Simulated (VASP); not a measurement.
Cu3Pd:

```xyz
4
Lattice="3.6900 0.0000 0.0000 0.0000 3.6900 0.0000 0.0000 0.0000 3.6900" Properties=species:S:1:pos:R:3 pbc="T T T"
Cu    0.0000    1.8450    1.8450
Cu    1.8450    0.0000    1.8450
Cu    1.8450    1.8450    0.0000
Pd    0.0000    0.0000    0.0000
```

- Program: VASP 6.6.1
- Task: relaxation of cell and atoms
- Functional: PBEsol
- Potentials or basis: VASP PAW PBE potentials, release 64 (Cu, Pd)
- Cutoff: 600 eV
- k mesh: 10 × 10 × 10
- Occupations: methfessel-paxton, width 0.1 eV
- Spin: no spin polarisation

At the start: pressure -4.3 GPa; volume 12.56 Å³/atom.

Question: How do energy, volume and symmetry change on relaxing?

Answer: Over 3 steps the energy falls by 4.8 meV/atom and the volume is 12.22 Å³/atom (-2.7 %); space group Pm-3m (No. 221, to 0.05 Å).

The path:
```
step  energy change (eV)  largest force (eV/Å)  pressure (GPa)  volume (Å³)
   1              0.0000                0.0000           -4.32        50.24
   2             -0.0058                0.0000            4.14        47.82
   3             -0.0193                0.0000            0.07        48.89
```

Final structure:
```
Cu Pd
1.0
     3.65645    0.00000    0.00000
     0.00000    3.65645    0.00000
     0.00000    0.00000    3.65645
Cu Pd
3 1
Direct
  0.00000 0.50000 0.50000
  0.50000 0.00000 0.50000
  0.50000 0.50000 0.00000
  0.00000 0.00000 0.00000
```

Caveat: the PAW data sets were made with another functional, which shifts forces and pressure a little.

Timing: the PBEsol cell relaxation behind this (4 atoms in its input) took 2 min on one MPI rank of Intel Xeon Platinum 8488C (Sapphire Rapids). The command was `mpirun -np 1 vasp_std > vasp.out`. The host was shared with other jobs, which can slow a run.
